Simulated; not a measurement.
Free-standing chains of the atoms of BeSe, named by their start (strip: triangular double chain, ladder: square double chain); atoms and period are relaxed, and energies count from relaxed bulk BeSe (F-43m, 16.86 Å³/atom, gap on the mesh 2.47 eV).

These are results of an electronic-structure code, DFT PBEsol, scalar-relativistic, plane waves, PAW, not measurements.

Cutoff 420 eV, Gaussian smearing of 0.05 eV, energies at zero smearing, symmetry of each start kept, collinear spin where a moment is listed.

```json
{"start": "linear chain", "atoms": "2", "k mesh": "1×1×16", "excess energy (eV per host atom)": "1.068", "period (Å)": "3.908", "gap on the mesh (eV)": "3.42", "highest filled level or Fermi level under vacuum (eV)": "6.29"}
{"start": "dimerised chain", "atoms": "2", "k mesh": "1×1×16", "excess energy (eV per host atom)": "1.068", "period (Å)": "3.908", "gap on the mesh (eV)": "3.42", "highest filled level or Fermi level under vacuum (eV)": "6.29"}
{"start": "zigzag chain", "atoms": "2", "k mesh": "1×1×18", "excess energy (eV per host atom)": "0.996", "period (Å)": "3.714", "gap on the mesh (eV)": "2.90", "highest filled level or Fermi level under vacuum (eV)": "-"}
{"start": "ladder chain", "atoms": "4", "k mesh": "1×1×16", "excess energy (eV per host atom)": "0.428", "period (Å)": "3.691", "gap on the mesh (eV)": "4.01", "highest filled level or Fermi level under vacuum (eV)": "6.38"}
{"start": "strip chain*", "atoms": "2", "k mesh": "1×1×30", "excess energy (eV per host atom)": "1.629", "period (Å)": "2.658", "gap on the mesh (eV)": "0.49", "highest filled level or Fermi level under vacuum (eV)": "5.01"}
```

Zero in every row: size of the moment (μB per cell).

* ends far from its start.

Each run keeps its start's symmetry and one magnetic start, so lower states can exist. Rows stand on unlike meshes and boxes, so starts that end alike can differ by a few hundredths of an eV per atom.

Cost: 6 timed runs behind this (PBEsol cell relaxation; inputs of 2 to 4 atoms) needed 5.4 s to 2.2 min of wall time each (median 57 s), on 2 threads of Arm Neoverse V1. Launch command: `dft run input.yaml --threads 2 --pin off --max-ram 5120MiB --backend cpu --events-out ev --progress --plain --runs-dir out`. The machines were shared, and the program was a development build.
